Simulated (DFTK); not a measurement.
**PtSe2 (Sudovikovite) under changes of volume**

One of the cells (20.265 Å³/atom); the others are scaled copies at fixed shape and fractional positions:

```xyz
3
Lattice="3.7240 0.0000 0.0000 -1.8620 3.2251 0.0000 0.0000 0.0000 5.0620" Properties=species:S:1:pos:R:3 pbc="T T T"
Pt    0.0000    0.0000    0.0000
Se    1.8620    1.0750    3.7965
Se    0.0000    2.1501    1.2655
```

```yaml
Program: DFTK 0.8.2
Functional: RPBE
Potentials_or_basis: dojo.nc.sr.pbe.v0_5.standard.upf (PBE)
Cutoff: 1170 eV
k_mesh: 5 × 5 × 3
Occupations: fermi-dirac, width 0.05 eV
Spin: no spin polarisation
```

```csv
volume (Å³/atom),energy over the lowest point (meV/atom),pressure (GPa),largest force (eV/Å)
19.049,?,?,?
19.455,111.62,16.6,1.157
19.860,74.08,13.1,0.867
20.265,44.98,9.9,0.600
20.671,23.45,7.1,0.355
21.076,8.69,4.6,0.130
21.481,0.00,2.3,0.076
```

**Question.** What does the run at 19.049 Å³/atom give?

**Answer.** Energy over the lowest point 158.61 meV/atom; pressure 20.6 GPa; largest force 1.474 eV/Å.

Worked out: A Birch-Murnaghan fit of order 3 (a polynomial in V^(-2/3)) to the other rows has its minimum at 21.95 Å³/atom, just outside them, with B0 = V·E''(V) = 102 GPa and B' = 5.0 at fixed shape and positions, which overstates the stiffness. It gives 158.79 meV/atom at 19.049 Å³/atom, against the run's 158.61, and -dE/dV = 20.6 GPa, against 20.6.

Energies are extrapolated to zero smearing.

Caveats: all runs use coarse meshes; the minimum lies near or beyond the end of the volumes run; the potentials were made for another functional, which shifts forces and pressure.

Time and hardware: 7 timed runs behind this (RPBE single point; inputs of 3 atoms) took 60 to 65 s of wall time each (median 62 s), on one thread of Intel Xeon Platinum 8488C (Sapphire Rapids). Launch command: `julia --threads=1 run.jl`. The hosts were shared with other jobs, which can slow a run.
